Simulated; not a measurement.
The system is EuMg2Sb2.

```xyz
5
Lattice="4.6950 0.0000 0.0000 -2.3475 4.0660 0.0000 0.0000 0.0000 7.7240" Properties=species:S:1:pos:R:3 pbc="T T T"
Eu    0.0000    0.0000    0.0000
Sb    0.0000    2.7107    1.9534
Sb    2.3475    1.3553    5.7706
Mg    2.3475    1.3553    2.8517
Mg    0.0000    2.7107    4.8723
```

- Program: an electronic-structure code
- Task: relaxation of cell and atoms
- Functional: PBEsol
- Potentials or basis: built-in PAW
- Cutoff: 420 eV (not typed: the program's choice for these potentials)
- k mesh: 7 × 7 × 4
- Occupations: fermi-dirac, width 0.05 eV
- Spin: collinear spin, ferromagnetic start
- Starting moments: [7.0, 0.0, 0.0, 0.0, 0.0] μB

At the start: volume 29.49 Å³/atom.

Task: Where does the relaxation end?

Result: It ends after 5 steps and the volume is 28.33 Å³/atom (-3.9 %); space group P-3m1 (No. 164, to 0.05 Å); moment 7.00 μB per cell.

The path:
```csv
step,energy change (eV),largest force (eV/Å),volume (Å³)
1,0.0000,0.1912,147.45
2,-0.0379,0.1331,141.31
3,-0.0419,0.0382,141.32
4,-0.0422,0.0008,141.67
5,-0.0409,0.0008,141.67
```

Final structure:
```cif
data_structure
_symmetry_space_group_name_H-M 'P 1'
_symmetry_Int_Tables_number 1
_cell_length_a 4.6708
_cell_length_b 4.6708
_cell_length_c 7.4981
_cell_angle_alpha 90.000
_cell_angle_beta 90.000
_cell_angle_gamma 120.000
_cell_volume 141.67
loop_
_atom_site_label
_atom_site_type_symbol
_atom_site_fract_x
_atom_site_fract_y
_atom_site_fract_z
_atom_site_occupancy
Eu1 Eu 0.00000 0.00000 0.00000 1
Sb1 Sb 0.33333 0.66667 0.24568 1
Sb2 Sb 0.66667 0.33333 0.75432 1
Mg1 Mg 0.66667 0.33333 0.36691 1
Mg2 Mg 0.33333 0.66667 0.63309 1
```

Caveat: the plane-wave basis is chosen anew once the cell has moved, so the energies of steps on either side of that aren't comparable; a cell with one magnetic atom can't hold antiferromagnetic order, which such compounds often take; without U or exact exchange the f levels are misplaced, which can close gaps and shift moments and volumes; the PAW data sets come from PBE, with cores solved anew for the run's functional, which leaves a small shift of forces and pressure.

Run time: the PBEsol cell relaxation behind this (5 atoms in its input) took 56 s on 2 threads of Intel Xeon Platinum 8488C (Sapphire Rapids), with a peak memory of 0.68 GiB. Launch command: `dft run input.yaml --threads 2 --pin off --max-ram 5632MiB --backend cpu --events-out ev --progress --plain --runs-dir out`. The host was shared with other jobs. The program was a development build.
